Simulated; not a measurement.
Does MgCdTe2 in R3m form from CdTe and MgTe?

Plane-wave DFT with scalar-relativistic PAW potentials, cutoff 420 eV, Γ-centred meshes chosen by cell and gap, Gaussian smearing with energies taken to zero width. Every cell was relaxed (cell and atoms) in a run of its own, within the symmetry of its start. Functional: PBEsol.

The ternary relaxed to R3m, 4 atoms in the computed cell, a = 4.578 Å, c = 22.328 Å; sites (symmetry × multiplicity) Mg 3m × 3, Cd 3m × 3, Te 3m × 3 + 3m × 3.

Total energies hold large constants for each element; a whole number of eV per atom of each element is taken off below, which cancels in a balanced reaction.

| compound | lowest structure computed | structures tried | V (Å³/atom) | gap on mesh (eV) | E (eV per formula unit, common shift removed) |
| --- | --- | --- | --- | --- | --- |
| MgCdTe2 | R3m | 1 | 33.77 | 1.28 | -1.5453 |
| CdTe | F-43m | 3 | 34.19 | 0.65 | -0.3440 |
| MgTe | P6_3/mmc | 4 | 25.79 | 0.83 | -1.2477 |

Problem. Balance the reaction and work out its energy at 0 K.

Solution. The balance is CdTe + MgTe → MgCdTe2. ΔE = 0.046 eV per formula unit, 11.6 meV/atom, and the volume changes by 12.6 %. This form of the ternary lies above these binaries, so at 0 K it is at best metastable, by at least this much: a few tens of meV per atom are within reach of entropy at synthesis temperatures (k_BT is 86 meV at 1000 K), though mixing entropy favours a disordered solid solution, not this ordered cell. Against the elements it is bound by 0.60 eV/atom, 52 times the size of this reaction energy: the binaries together are bound more strongly still, and stability is decided by the small difference. A lower form of a binary that wasn't tried would raise the value, and a lower form of the ternary would lower it. This functional puts MgTe lowest in P6_3/mmc, which isn't its usual phase at room temperature.

Spin-orbit coupling is left out, which matters for the bands of heavy elements.

Timing: 6 timed runs behind this (inputs of 2 to 4 atoms) needed 0.89 to 50 s of wall time each (median 3.2 s), on 1 to 4 threads of AMD EPYC 9R45 (Zen 5) or Arm Neoverse V1 (where recorded). Launch command of the longest: `dft run input.yaml --threads 2 --pin off --max-ram 5120MiB --backend cpu --events-out ev --progress --plain --runs-dir out`. Some hosts were shared, and the program was a development build.
